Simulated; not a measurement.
ZrO₂: computed properties

The calculation used an electronic-structure code, DFT PBE, scalar-relativistic, plane waves, PAW.

Cutoff 420 eV; k points 6×6×6 on the computed 12-atom cell (Γ-centred); Gaussian smearing, width 0.02 eV; no spin polarisation.

The structure is relaxed at this level of theory with its symmetry kept.

```yaml
crystal:
  lattice:
    - [5.18969, 0.00000, -0.02445]
    - [0.00000, 5.24190, 0.00000]
    - [-0.87947, 0.00000, 5.30581]
  atoms:
    - { symbol: Zr, position: [0.27577, 0.04377, 0.21002] }
    - { symbol: Zr, position: [0.72423, 0.54377, 0.28998] }
    - { symbol: Zr, position: [0.72423, 0.95623, 0.78998] }
    - { symbol: Zr, position: [0.27577, 0.45623, 0.71002] }
    - { symbol: O, position: [0.45096, 0.75672, 0.47555] }
    - { symbol: O, position: [0.54904, 0.25672, 0.02445] }
    - { symbol: O, position: [0.54904, 0.24328, 0.52445] }
    - { symbol: O, position: [0.45096, 0.74328, 0.97555] }
    - { symbol: O, position: [0.06498, 0.32632, 0.35004] }
    - { symbol: O, position: [0.93502, 0.82632, 0.14996] }
    - { symbol: O, position: [0.93502, 0.67368, 0.64996] }
    - { symbol: O, position: [0.06498, 0.17368, 0.85004] }
```

| Item | Value |
| --- | --- |
| Space group | P2_1/c (No. 14) |
| Volume per atom | 12.02 Å³ |
| Formation energy from the elements' standard states (uncorrected) | -3.421 eV/atom |
| Kohn–Sham band gap | 3.65 eV, indirect from Γ to Y2 |
| Löwdin character of the top 1 eV of the valence band | O 2p 93 % |
| Löwdin character of the lowest 1 eV of the conduction band | Zr 4d 86 %, O 2p 11 % |
| Electron masses at the edge by Cartesian direction of the standard setting (m_e; degenerate bands sorted by energy; no spin-orbit coupling) | x: 1.3; y: 1.2; z: 6.3 |
| Hole masses at the edge by Cartesian direction of the standard setting (m_e; degenerate bands sorted by energy; no spin-orbit coupling) | x: 10; y: 2.7; z: 1.4 |

Cost: 3 runs of about 12 core-minutes in all, on AMD EPYC 7571 (shared hosts).